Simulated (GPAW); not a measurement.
# CaHI (P4/nmm) in GPAW: convergence with convergence criteria

Aim: find how far convergence criteria must go before the results for CaHI settle, at r2SCAN. This setting moves, with any that are tied to it; all else stays.

Program: GPAW 26.7.0. These are calculated values, not measurements. Logs are shortened: lines on timing, memory, paths and dates and some standing lists are left out, and cuts for length are marked. The log counts tension as positive stress, the text compression.

**1. Starting point**

It takes space group P4/nmm (No. 129, tetragonal). The conventional cell has a = 4.071 Å, b = 4.071 Å, c = 8.941 Å, α = 90.00°, β = 90.00°, γ = 90.00°. I (site symmetry 4mm) has 4 Ca at 3.23 Å and 4 H at 3.55 Å as nearest neighbours. Around Ca (site symmetry 4mm) lie 4 H at 2.49 Å. H (site symmetry -4m2) is surrounded by 4 Ca at 2.49 Å.

**2. With convergence criteria density=0.001 energy=0.01 eigenstates=0.0001**

Contents of run.py:

```python
from ase.dft.bandgap import bandgap
from ase.io import read, write
from ase.units import GPa
from gpaw import GPAW, PW

atoms = read('CaHI.xyz')

calc = GPAW(mode=PW(600),
            xc='MGGA_X_R2SCAN+MGGA_C_R2SCAN',
            kpts={'size': (4, 4, 2), 'gamma': True},
            occupations={'name': 'fermi-dirac', 'width': 0.05},
            nbands=33,
            convergence={'density': 0.001, 'energy': 0.01, 'eigenstates': 0.0001},
            maxiter=100,
            txt='gpaw.txt')
atoms.calc = calc
energy = atoms.get_potential_energy()
forces = atoms.get_forces()
stress = atoms.get_stress()
calc.write('gs.gpw')
write('result.traj', atoms)
print(f'Energy: {energy:.6f} eV')
print('Forces (eV/A):')
print(forces.round(4))
print('Stress (GPa):', (stress / GPa).round(3))
print('Fermi level:', round(calc.get_fermi_level(), 4), 'eV')
print(f'Gap: {bandgap(calc)[0]:.4f} eV, direct: {bandgap(calc, direct=True)[0]:.4f} eV')
```

Contents of CaHI.xyz:

```xyz
6
Lattice="4.0710000000 0.0000000000 0.0000000000 0.0000000000 4.0710000000 0.0000000000 0.0000000000 0.0000000000 8.9410000000" Properties=species:S:1:pos:R:3 pbc="T T T"
I      2.0355000000      0.0000000000      2.9058250000
I      0.0000000000      2.0355000000      6.0351750000
Ca     2.0355000000      0.0000000000      7.5104400000
Ca     0.0000000000      2.0355000000      1.4305600000
H      2.0355000000      2.0355000000      0.0000000000
H      0.0000000000      0.0000000000      0.0000000000
```

Potentials or basis: GPAW PAW data sets (gpaw-data 1.2.1), pw.

The run is started by

```
OMP_NUM_THREADS=1 python run.py
```

It took 85 s on 1 thread of Arm Neoverse V1, shared host; peak memory 0.32 GiB.

What came out:

```yaml
Free_energy: -62.0230 eV
Pressure: -1.2 GPa
Largest_force: 0.921 eV/Å
Band_gap_on_the_k_mesh: 3.81 eV, direct
```

**3. With convergence criteria default**

Edit run.py of step 2 so:

```diff
@@ -12,3 +12,2 @@
             nbands=33,
-            convergence={'density': 0.001, 'energy': 0.01, 'eigenstates': 0.0001},
             maxiter=100,
```

CaHI.xyz is that of step 2.

Potentials or basis: GPAW PAW data sets (gpaw-data 1.2.1), pw.

The run is started by

```
OMP_NUM_THREADS=1 python run.py
```

It took 1.7 min on 1 thread of Arm Neoverse V1, shared host; peak memory 0.32 GiB.

The run converged. Its results:

* Free energy: -62.0230 eV
* Pressure: -1.2 GPa
* Largest force: 0.917 eV/Å
* Band gap on the k mesh: 3.81 eV, direct

**4. With convergence criteria density=1e-05 energy=1e-05**

Edit run.py of step 3 so:

```diff
@@ -12,2 +12,3 @@
             nbands=33,
+            convergence={'density': 1e-05, 'energy': 1e-05},
             maxiter=100,
```

CaHI.xyz is that of step 3.

The run is started by

```
OMP_NUM_THREADS=1 python run.py
```

Run time: 1.8 min. Hardware: 1 thread of Arm Neoverse V1, shared host; peak memory 0.32 GiB.

The run converged. Its results:

| Item | Value |
| --- | --- |
| Free energy | -62.0230 eV |
| Pressure | -1.2 GPa |
| Largest force | 0.917 eV/Å |
| Band gap on the k mesh | 3.81 eV, direct |

**5. With convergence criteria density=1e-05 forces=0.0001**

Edit run.py of step 4 so:

```diff
@@ -12,3 +12,3 @@
             nbands=33,
-            convergence={'density': 1e-05, 'energy': 1e-05},
+            convergence={'density': 1e-05, 'forces': 0.0001},
             maxiter=100,
```

CaHI.xyz is that of step 4.

The run is started by

```
OMP_NUM_THREADS=1 python run.py
```

It took 2 min on 1 thread of Arm Neoverse V1, shared host; peak memory 0.32 GiB.

Results (log left out):

- Free energy: -62.0230 eV
- Pressure: -1.2 GPa
- Largest force: 0.917 eV/Å
- Band gap on the k mesh: 3.81 eV, direct

**6. With convergence criteria density=1e-06 energy=1e-06 eigenstates=1e-10**

Edit run.py of step 5 so:

```diff
@@ -12,3 +12,3 @@
             nbands=33,
-            convergence={'density': 1e-05, 'forces': 0.0001},
+            convergence={'density': 1e-06, 'energy': 1e-06, 'eigenstates': 1e-10},
             maxiter=100,
```

CaHI.xyz is that of step 5.

Potentials or basis: GPAW PAW data sets (gpaw-data 1.2.1), pw.

The run is started by

```
OMP_NUM_THREADS=1 python run.py
```

gpaw.txt:

```text
__  _  _
 | _ |_)|_||  |
 |__||  | ||/\| - 26.7.0

Input parameters:
  mode=PW(ecut=600.0),
  convergence={'density': 1e-06, 'energy': 1e-06, 'eigenstates': 1e-10},
  kpts=MonkhorstPack(size=(4, 4, 2), gamma=True),
  maxiter=100,
  nbands=33,
  occupations=Occupations(name='fermi-dirac', width=0.05),
  xc=XC(name='MGGA_X_R2SCAN+MGGA_C_R2SCAN')

Diagonalizing LCAO Hamiltonian
Converting LCAO to pw mode
    .---------.
   /|         |
  / |         |
 *  |         |
 |  |         |
 | I| Ca      |
 |  |         |
 |  |         |
 |  |         |
 |  |         |
 |  | I       |
 | Ca---------.
 | /    H    /
 |/         /
 H---------*

Atoms  # Å, Bohr magnetons
|   | symbol |        x |        y |        z |    initial magnetic moments |
|---|--------|----------|----------|----------|-----------------------------|
| 0 |      I | 2.035500 | 0.000000 | 2.905825 | ( 0.0000,  0.0000,  0.0000) |
| 1 |      I | 0.000000 | 2.035500 | 6.035175 | ( 0.0000,  0.0000,  0.0000) |
| 2 |     Ca | 2.035500 | 0.000000 | 7.510440 | ( 0.0000,  0.0000,  0.0000) |
| 3 |     Ca | 0.000000 | 2.035500 | 1.430560 | ( 0.0000,  0.0000,  0.0000) |
| 4 |      H | 2.035500 | 2.035500 | 0.000000 | ( 0.0000,  0.0000,  0.0000) |
| 5 |      H | 0.000000 | 0.000000 | 0.000000 | ( 0.0000,  0.0000,  0.0000) |

Unit cell  # Å
| periodic |        x |        y |        z |  lengths |    angles |
|----------|----------|----------|----------|----------|-----------|
|      yes | 4.071000 | 0.000000 | 0.000000 | 4.071000 | 90.000000 |
|      yes | 0.000000 | 4.071000 | 0.000000 | 4.071000 | 90.000000 |
|      yes | 0.000000 | 0.000000 | 8.941000 | 8.941000 | 90.000000 |

Number of symmetries: 8
Symmetry operations  # r_c * U_cc + t_c -> r_c
|   | kind |            matrix            |
|---|------|------------------------------|
| 0 |  E   |  1, 0, 0,  0, 1, 0,  0, 0, 1 |
| 1 |  σ   |  1, 0, 0,  0,-1, 0,  0, 0, 1 |
| 2 |  C2  |  0, 1, 0,  1, 0, 0,  0, 0,-1 |
| 3 |  S4  |  0, 1, 0, -1, 0, 0,  0, 0,-1 |
| 4 |  S4  |  0,-1, 0,  1, 0, 0,  0, 0,-1 |
| 5 |  C2  |  0,-1, 0, -1, 0, 0,  0, 0,-1 |
| 6 |  σ   | -1, 0, 0,  0, 1, 0,  0, 0, 1 |
| 7 |  C2  | -1, 0, 0,  0,-1, 0,  0, 0, 1 |

BZ-sampling:
  Number of BZ points: 32
  Number of IBZ points: 12

  Monkhorst-Pack size: [4, 4, 2]
  Monkhorst-Pack shift: [0.125, 0.125, 0.25]

K-points  # in reciprocal-cell coordinates
|     |                                coordinates |     weight |
|-----|--------------------------------------------|------------|
|   0 | (  0.00000000,   0.00000000,   0.00000000) | 0.03125000 |
|   1 | (  0.00000000,   0.00000000,   0.50000000) | 0.03125000 |
|   2 | (  0.25000000,   0.00000000,   0.00000000) | 0.12500000 |
|   3 | (  0.25000000,   0.00000000,   0.50000000) | 0.12500000 |
|   4 | (  0.25000000,   0.25000000,   0.00000000) | 0.12500000 |
|   5 | (  0.25000000,   0.25000000,   0.50000000) | 0.12500000 |
|   6 | (  0.50000000,   0.00000000,   0.00000000) | 0.06250000 |
|   7 | (  0.50000000,   0.00000000,   0.50000000) | 0.06250000 |
|   8 | (  0.50000000,   0.25000000,   0.00000000) | 0.12500000 |
|   9 | (  0.50000000,   0.25000000,   0.50000000) | 0.12500000 |
| ... |                                            |            |
|  11 | (  0.50000000,   0.50000000,   0.50000000) | 0.03125000 |

Plane wave coefficients: 5000
Cutoff: 600.0 eV

Spin-components: 1 (collinear spins)
Bands:           33
Projectors:      26
Spin-degeneracy: 2
Datatype:        complex128

Parallelization:
  kpt:    1
  domain: 1
  band:   1

Density:
  Valence electrons: 36.0
  Components: 1
  Grid points: [24 24 54]
  Charge: 0.0  # |e|

Potential:
  Grid points: [24 24 54]

species:
  I:
    name:    Iodine
    Z:       53.0
    valence: 7
    core:    46
    charge:  0.0  # [|e|]
    compensation charges:
      type: gauss
      rc: 0.37  # [Å]
      lmax: 2
    cutoffs:
      filter: 2.06  # [Å]
      core: 2.90  # [Å]
    projectors
    | kind |    occ | energy [eV] | rcut [Å] |
    |------|--------|-------------|----------|
    |   5s |  2.000 |     -17.382 |    1.164 |
    |   5p |  5.000 |      -7.088 |    1.164 |
    |    s |        |       9.829 |    1.164 |
    |    p |        |      20.123 |    1.164 |
    |    d |        |       0.000 |    1.164 |

    Using partial waves for I as LCAO basis

  Ca:
    name:    Calcium
    Z:       20.0
    valence: 10
    core:    10
    charge:  0.0  # [|e|]
    compensation charges:
      type: gauss
      rc: 0.37  # [Å]
      lmax: 2
    cutoffs:
      filter: 2.10  # [Å]
      core: 1.17  # [Å]
    projectors
    | kind |    occ | energy [eV] | rcut [Å] |
    |------|--------|-------------|----------|
    |   3s |  2.000 |     -47.086 |    1.175 |
    |   4s |  2.000 |      -3.766 |    1.175 |
    |   3p |  6.000 |     -28.008 |    1.154 |
    |    p |        |      -0.797 |    1.154 |
    |    d |        |       0.000 |    0.937 |

    Using partial waves for Ca as LCAO basis

  H:
    name:    Hydrogen
    Z:       1.0
    valence: 1
    core:    0
    charge:  0.0  # [|e|]
    compensation charges:
      type: gauss
      rc: 0.15  # [Å]
      lmax: 2
    cutoffs:
      filter: 0.85  # [Å]
      core: 0.53  # [Å]
    projectors
    | kind |    occ | energy [eV] | rcut [Å] |
    |------|--------|-------------|----------|
    |   1s |  1.000 |      -6.494 |    0.476 |
    |    s |        |      20.717 |    0.476 |
    |    p |        |       0.000 |    0.476 |

    Using partial waves for H as LCAO basis

Reference energy: -424128.310121  # eV

eigensolver:
  PPCG
  Converge bands: occupied
  niter=2

density mixing:
  MSR1-Mixer
  Pratt-step length: 0.05
  Maximum mixing coefficient: 0.75
  Old densities: 10
  SVD Regularization: 0.005
  Good broyden scale: 1.0
  Trust region scale: 1.0
  Backstep threshold: 4.0
  History deletion threshold: 6.0
  Fourier metric: weight=20.0, sigma=0.015

occupation numbers:
  Fermi-Dirac:
    width: 0.0500  # eV

poisson solver:
  ecut: 4800.0  # eV

xc functional:
  name: MGGA_X_R2SCAN+MGGA_C_R2SCAN with 2 nearest neighbor stencil

convergence criteria:
- Maximum integral of absolute [dens]ity change: 1e-06 electrons / valence electron
- Maximum [total energy] change in last 3 cyles: 1e-06 eV / valence electron
- Maximum integral of absolute [eigenst]ate change: 1e-10 eV^2 / valence electron
maximum number of iterations: 100

SCF iterations
|iter     | |      energy | eigst |  dens |
|---------|-|-------------|-------|-------|
|iter:   1| |  -70.888905 | +0.26 |       |
|iter:   2| |  -62.782869 | -1.11 | -1.18 |
|iter:   3| |  -62.842273 | -1.48 | -1.18 |
|iter:   4| |  -62.175562 | -1.93 | -1.16 |
|iter:   5| |  -62.031174 | -2.59 | -1.43 |
|iter:   6| |  -62.022504 | -3.47 | -2.04 |
|iter:   7| |  -62.023002 | -4.58 | -2.61 |
|iter:   8| |  -62.022991 | -5.90 | -3.27 |
|iter:   9| |  -62.022992c| -7.19 | -4.02 |
|iter:  10| |  -62.022992c| -8.69 | -4.85 |
|iter:  11| |  -62.022992c| -9.68 | -5.31 |
|iter:  12| |  -62.022992c|-10.14c| -6.02c|

Converged in 12 steps
Energy contributions relative to reference atoms: (reference = -424128.310121)

Energy contributions:
  Kinetic:           0.171439
  Coulomb:           2.645628
  Zero:             -1.796025
  External:          0.000000
  Xc:              -63.044032
  Entropy:          -0.000000
  Spinorbit:         0.000000
  ----------------------------
  Free energy:     -62.022992
  Extrapolated:    -62.022992

dipole moment: (-35.308861, -35.308861, -8.791022)  # |e|*Ang

Fermi level: 4.087
Eigenvalues  # (at kpt = [0.000, 0.000, 0.000])
| band index |      eig [eV] | occ [0-2] |
|------------|---------------|-----------|
|          0 |       -38.836 |     2.000 |
|        ... |               |           |
|         10 |        -1.242 |     2.000 |
|         11 |         1.187 |     2.000 |
|         12 |         1.307 |     2.000 |
|         13 |         1.578 |     2.000 |
|         14 |         1.578 |     2.000 |
|         15 |         1.937 |     2.000 |
[... 8 lines left out ...]
|         24 |         8.347 |     0.000 |
|         25 |         8.421 |     0.000 |
|        ... |               |           |
|         32 |        11.852 |     0.000 |

Gap: 3.813 eV
Transition (v -> c):
  (s=0, k=1, n=17, [0.00, 0.00, 0.50]) -> (s=0, k=1, n=18, [0.00, 0.00, 0.50])
No difference between direct/indirect transitions

Forces  # eV/Ang
|        x |       y |        z |
|----------|---------|----------|
|  0.00000 | 0.00000 |  0.05766 |  # I    0
|  0.00000 | 0.00000 | -0.05766 |  # I    1
| -0.00000 | 0.00000 |  0.91684 |  # Ca   2
|  0.00000 | 0.00000 | -0.91684 |  # Ca   3
|  0.00000 | 0.00000 |  0.00000 |  # H    4
|  0.00000 | 0.00000 |  0.00000 |  # H    5

Stress tensor  # eV/Ang^3
|        x |        y |        z |
|----------|----------|----------|
| 0.006167 | 0.000000 | 0.000000 |
| 0.000000 | 0.006167 | 0.000000 |
| 0.000000 | 0.000000 | 0.010544 |

# Writing to gs.gpw (mode='')
```

Run time: 2.1 min. Hardware: 1 thread of Arm Neoverse V1, shared host; peak memory 0.32 GiB.

Results:

```yaml
Free_energy: -62.0230 eV
Pressure: -1.2 GPa
Largest_force: 0.917 eV/Å
Band_gap_on_the_k_mesh: 3.81 eV, direct
```

**7. The series at a glance**

```csv
convergence criteria,"energy less the tightest run, at zero smearing (meV/atom)",largest force (eV/Å),SCF cycles,CPU time (s),peak memory (GiB)
density=0.001 energy=0.01 eigenstates=0.0001,0.00,0.921,8,85,0.32
default,0.00,0.917,10,100,0.32
density=1e-05 energy=1e-05,0.00,0.917,11,110,0.32
density=1e-05 forces=0.0001,0.00,0.917,13,120,0.32
density=1e-06 energy=1e-06 eigenstates=1e-10,0.00,0.917,12,130,0.32
```

Against the tightest run, the energy stays within 1 meV/atom from density=0.001 energy=0.01 eigenstates=0.0001 on; the largest force stays within 0.005 eV/Å from density=0.001 energy=0.01 eigenstates=0.0001 on. The tightest run that finished is the yardstick and may itself not be fully converged.

Caveats: the PAW data sets were made with another functional, which shifts forces and pressure a little; spin-orbit coupling is left out, which moves the levels of the heavy elements.
